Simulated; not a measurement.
HgTe:

```
Hg Te
1.0
     2.99252   -3.46693    0.00000
     2.99252    3.46693    0.00000
     0.00000    0.00000    5.79816
Hg Te
2 2
Direct
  0.65695 0.34305 0.25000
  0.34305 0.65695 0.75000
  0.21519 0.78481 0.25000
  0.78481 0.21519 0.75000
```

Measurements of this composition are mostly on another form, of space group No. 216.

Base run:

| Property | Result |
| --- | --- |
| Program | unnamed code |
| Functional | r2SCAN |
| Potentials or basis | all-electron LAPW, scalar-relativistic |
| Cutoff | 197 eV (chosen from the basis error) |
| Basis error allowed | 0.002 eV/atom |
| k mesh | 6 × 6 × 5 |
| Occupations | fermi-dirac, width 0.05 eV |
| Spin | no spin polarisation |

Its results: pressure -1.4 GPa; largest force 0.189 eV/Å.

Problem. The run is repeated on the same cell with these changes: functional from r2SCAN to LDA. What comes out?

Solution. Pressure -5.0 GPa; largest force 0.277 eV/Å.

Wall time of the runs with 4 atoms in the input: LDA band structure, 37 s; r2SCAN band structure, 44 s. They ran on 2 threads of Intel Xeon Platinum 8259CL (Skylake/Cascade Lake). This isn't a like-for-like benchmark. The hosts were shared with other jobs. The program was a development build.
